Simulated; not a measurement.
## TiMo under changes of volume

One of the cells (15.989 Å³/atom); the others are scaled copies at fixed shape and fractional positions:

```
CELL_PARAMETERS angstrom
1.59357 -2.36042 0.00000
1.59357 2.36042 0.00000
0.00000 0.00000 4.25072
ATOMIC_POSITIONS crystal
Mo 0.00000 0.00000 0.00000
Ti 0.50000 0.50000 0.50000
```

The cell comes from a database or a generator and needn't be the stable form of this composition.

| Property | Result |
| --- | --- |
| Program | unnamed code |
| Functional | PBEsol |
| Potentials or basis | built-in PAW |
| Cutoff | 420 eV (not typed: the program's choice for these potentials) |
| k mesh | 10 × 10 × 6 |
| Occupations | fermi-dirac, width 0.05 eV |
| Spin | no spin polarisation |

```csv
volume (Å³/atom),energy over the lowest point (meV/atom),pressure (GPa)
15.030,5.01,4.7
15.350,0.00,0.6
15.669,2.88,-3.2
15.989,12.91,-6.6
16.309,?,?
16.629,51.76,-12.5
16.948,79.43,-15.0
```

Q: What does the run at 16.309 Å³/atom give?

A: Energy over the lowest point 29.40 meV/atom; pressure -9.7 GPa.

Worked out: A Birch-Murnaghan fit of order 3 (a polynomial in V^(-2/3)) to the other rows has its minimum at 15.39 Å³/atom with B0 = V·E''(V) = 187 GPa and B' = 3.7 at fixed shape and positions, which overstates the stiffness. It gives 29.39 meV/atom at 16.309 Å³/atom, against the run's 29.40, and -dE/dV = -9.8 GPa, against -9.7.

Energies are extrapolated to zero smearing.

Caveats: the PAW data sets come from PBE, with cores solved anew for the run's functional, which leaves a small shift of forces and pressure.

Run times: 7 timed runs behind this (PBEsol single point; inputs of 2 atoms) took 2.7 to 4.4 s of wall time each (median 3.9 s), on one thread of Intel Xeon at 2.3 GHz. Launch command: `dft run input.yaml --threads 1 --pin off --max-ram 3584MiB --backend cpu --events-out ev --progress --plain --runs-dir out`. The hosts were shared with other jobs. The program was a development build.
